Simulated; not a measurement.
Runs of the program on LuBi2ClO4. It takes space group P4/mmm (No. 123, tetragonal). Conventional cell: a = 3.823 Å, b = 3.823 Å, c = 8.856 Å, α = 90.00°, β = 90.00°, γ = 90.00°. Bi (site symmetry 4mm) has 4 O at 2.23 Å as nearest neighbours. Lu (site symmetry 4/mmm) is surrounded by 8 O at 2.34 Å. Around Cl (site symmetry 4/mmm) lie 8 Bi at 3.33 Å and 8 O at 3.63 Å and 4 Cl at 3.82 Å. O (site symmetry 2mm) has 2 Bi at 2.23 Å and 2 Lu at 2.34 Å as nearest neighbours.

```csv
task,level,cell,k mesh,cutoff (eV),smearing,points for each segment of the path,level,run kind,gap on the mesh (eV),pressure (GPa),relaxed volume (Å³/atom),largest force (eV/Å)
relaxation of cell and atoms,r2SCAN,relaxed,7 × 7 × 3,500,fermi-dirac 0.05 eV,-,-,-,1.98,0.0,16.41,-
relaxation of cell and atoms,PBEsol,relaxed,7 × 7 × 3,420,fermi-dirac 0.05 eV,-,-,-,1.30,0.0,16.06,-
band structure,r2SCAN,as given,7 × 7 × 3,500,fermi-dirac 0.05 eV,10,-,-,(a),0.1,-,0.44
band structure,HSE06,as given,6 × 6 × 2,420,fixed,-,hse06,scf,(b),-,-,0.76
relaxation of cell and atoms,LDA,relaxed,7 × 7 × 3,420,fermi-dirac 0.05 eV,-,-,-,1.29,0.0,15.50,-
band structure,r2SCAN,as given,6 × 6 × 4,500,fixed,-,r2scan,scf,1.72,0.1,-,0.44
band structure,LDA,as given,7 × 7 × 3,420,fermi-dirac 0.05 eV,10,-,-,1.25,-4.8,-,0.47
band structure,PBEsol,as given,7 × 7 × 3,420,fermi-dirac 0.05 eV,10,-,-,(c),-1.1,-,(d)
band structure,PBE0,as given,6 × 6 × 2,420,fixed,-,pbe0,scf,3.15,-,-,0.76
band structure,LDA,as given,6 × 6 × 4,420,fixed,-,lda,scf,1.10,-4.8,-,0.47
```

Alike in all rows: potentials or basis built-in PAW; no spin polarisation.

Task: Estimate the missing entries.

Result: (a) 1.86; (b) 2.47; (c) 1.28; (d) 0.19.

Caveats: spin-orbit coupling is left out, which as a rule narrows the gap of such compounds by several tenths of an eV; the PAW data sets come from PBE, with cores solved anew for the run's functional, which leaves a small shift of forces and pressure; odd divisions of the mesh miss points on the zone boundary, where band edges often lie, so the gap on the mesh can be too wide (some runs); the plane-wave basis is chosen anew once the cell has moved, so the energies of steps on either side of that aren't comparable (some runs); the k mesh misses the band edges, so the gap on the mesh is wider than the one along the path (some runs).

A k mesh can miss the band edges, and the runs leave out spin-orbit coupling on Bi, Lu.

Not every run made on this cell is shown here.

Timing: 10 timed runs behind this (inputs of 8 atoms) took 5.6 to 72 s of wall time each (median 23 s), on 2 to 4 threads of various AMD EPYC and Intel Xeon processors, plus one NVIDIA H100 GPU for 2 of the runs. Of these: LDA band structure (2 runs), 5.6 to 21 s each on 2 to 4 threads; r2SCAN band structure (2 runs), 13 to 26 s each on 2 to 4 threads; PBEsol band structure, 21 s on 4 threads; PBEsol cell relaxation, 28 s on 4 threads; PBE0 band structure, 70 s on one NVIDIA H100 GPU, with 2 threads; HSE06 band structure, 72 s on one NVIDIA H100 GPU, with 2 threads. This isn't a like-for-like benchmark. The hosts were shared, and the program was a development build.
